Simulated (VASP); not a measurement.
**Ga2AsP: single point with PBE**

The system is Ga2AsP.

```
CELL_PARAMETERS angstrom
3.93022 -2.26911 6.41726
0.00000 4.53823 6.41726
-3.93022 -2.26911 6.41726
ATOMIC_POSITIONS crystal
Ga 0.99756 0.99756 0.99756
Ga 0.49756 0.99756 0.49756
Ga 0.99756 0.49756 0.49756
Ga 0.49756 0.49756 0.99756
Ga 0.50249 0.50249 0.50249
Ga 0.00249 0.50249 0.00249
Ga 0.50249 0.00249 0.00249
Ga 0.00249 0.00249 0.50249
P 0.62502 0.62502 0.62502
P 0.12502 0.62502 0.12502
P 0.62502 0.12502 0.12502
P 0.12502 0.12502 0.62502
As 0.12493 0.12493 0.12493
As 0.62493 0.12493 0.62493
As 0.12493 0.62493 0.62493
As 0.62493 0.62493 0.12493
```

The cell comes from a database or a generator and needn't be the stable form of this composition.

The cell isn't the ideal one: the relaxed cell repeated 4 times, on the trajectory's mesh.

```yaml
Program: VASP 6.6.1
Task: single point
Functional: PBE
Potentials_or_basis: VASP PAW PBE potentials, release 64 (Ga_d, P, As)
Cutoff: 520 eV
k_mesh: 3 × 3 × 3
Occupations: gaussian, width 0.1 eV
Spin: no spin polarisation
```

- Pressure: 2.8 GPa
- Largest force: 0.049 eV/Å
- Band gap on the k mesh: 0.99 eV

Forces in eV/Å, atoms in the order of the input:
```
Ga   0.000  0.000 -0.042
Ga   0.000  0.000 -0.042
Ga   0.000  0.000 -0.042
Ga   0.000  0.000 -0.042
Ga   0.000  0.000  0.049
Ga   0.000  0.000  0.049
Ga   0.000  0.000  0.049
Ga   0.000  0.000  0.049
P    0.000  0.000  0.028
P    0.000  0.000  0.029
P    0.000  0.000  0.028
P    0.000  0.000  0.028
As   0.000  0.000 -0.035
As   0.000  0.000 -0.035
As   0.000  0.000 -0.035
As   0.000  0.000 -0.035
```

Stress tensor (GPa, compression positive):
```
2.75 0.00 0.00
0.00 2.75 0.00
0.00 0.00 2.83
```

Levels at points of the mesh, in eV from the valence-band top:
| k point | band 68 | band 69 | band 70 | band 71 | band 72 | band 73 | band 74 | band 75 | band 76 | band 77 |
| --- | --- | --- | --- | --- | --- | --- | --- | --- | --- | --- |
| (0.00, 0.00, 0.00) | -1.18 | -1.18 | -0.11 | 0.00 | 0.00 | 0.99 | 1.18 | 1.18 | 1.18 | 1.26 |

Wall time 15 min on 1 thread of Intel(R) Xeon(R) Platinum 8488C (Sapphire Rapids) (shared host), peak memory 0.63 GiB.

Caveat: an odd mesh through Γ misses points on the zone boundary, where band edges often lie.
